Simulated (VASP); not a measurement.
## CdO: equation of state with PBE

The system is CdO.

```
Cd O
1.0
     0.00000    2.34815    2.34815
     2.34815    0.00000    2.34815
     2.34815    2.34815    0.00000
Cd O
1 1
Cartesian
  0.3564 2.5039 2.4232
  1.9917 2.1924 2.2731
```

* Program: VASP 6.6.1
* Task: equation of state
* Functional: PBE
* Potentials or basis: VASP PAW PBE potentials, release 64 (Cd, O)
* Cutoff: 520 eV
* k mesh: 10 × 10 × 10
* Occupations: fermi-dirac, width 0.05 eV
* Spin: no spin polarisation

| Property | Result |
| --- | --- |
| Equilibrium volume | outside the volumes run |

Energy against volume, from the lowest point:
```
volume (Å³/atom)  energy (meV/atom)
          12.170             659.12
          12.429             520.86
          12.688             395.37
          12.947             281.47
          13.206             178.21
          13.465              84.65
          13.724               0.00
```

All runs of the series together: 26 min on 1 thread of Intel(R) Xeon(R) Platinum 8259CL CPU @ 2.50GHz (Skylake/Cascade Lake), on a shared host.
